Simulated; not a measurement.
C: equation of state with r2SCAN

**The experiment to reproduce.**

From “Equation of state of cubic boron nitride at high pressures and temperatures”, 2007, arxiv:cond-mat/0702656, for a bulk crystal of C: bulk modulus 444.8 ± 0.8 GPa.

Crystal: C.

```
C
1.0
     0.00000    1.78337    1.78337
     1.78337    0.00000    1.78337
     1.78337    1.78337    0.00000
C
2
Direct
  0.75000 0.75000 0.75000
  0.50000 0.50000 0.50000
```

This isn't the form of C at room conditions, which is graphite.

```
Program             : unnamed code
Task                : equation of state
Functional          : r2SCAN
Potentials or basis : all-electron LAPW, scalar-relativistic
Basis error allowed : 0.001 eV/atom
k mesh              : 13 × 13 × 13
Occupations         : fermi-dirac, width 0.05 eV
Spin                : no spin polarisation
```

The equilibrium volume is 5.64 Å³/atom and the bulk modulus is 451 GPa. The pressure derivative of the bulk modulus is 3.7.

Energy against volume, from the lowest point:
| volume (Å³/atom) | energy (meV/atom) |
| --- | --- |
| 5.332 | 25.44 |
| 5.445 | 9.64 |
| 5.558 | 1.39 |
| 5.672 | 0.00 |
| 5.785 | 4.88 |
| 5.899 | 15.47 |
| 6.012 | 31.23 |

All runs of the series together: 44 s on 1 thread of Arm Neoverse V1 (shared host).

Against the measured bulk modulus of C, 444.8 GPa (quoted in “Equation of state of cubic boron nitride at high pressures and temperatures”, 2007, arxiv:cond-mat/0702656), the calculated 451 GPa is off by +1.4 %. 3 values of this kind are on record (442 to 444.8 GPa); this one was drawn at random among those near their median, those with a stated uncertainty first. The fit is for a static lattice scaled at fixed shape and fixed fractional positions. The cell as given is a measured one (5.67 Å³/atom); r2SCAN puts the equilibrium volume -0.6 % from it, thermal expansion not counted.
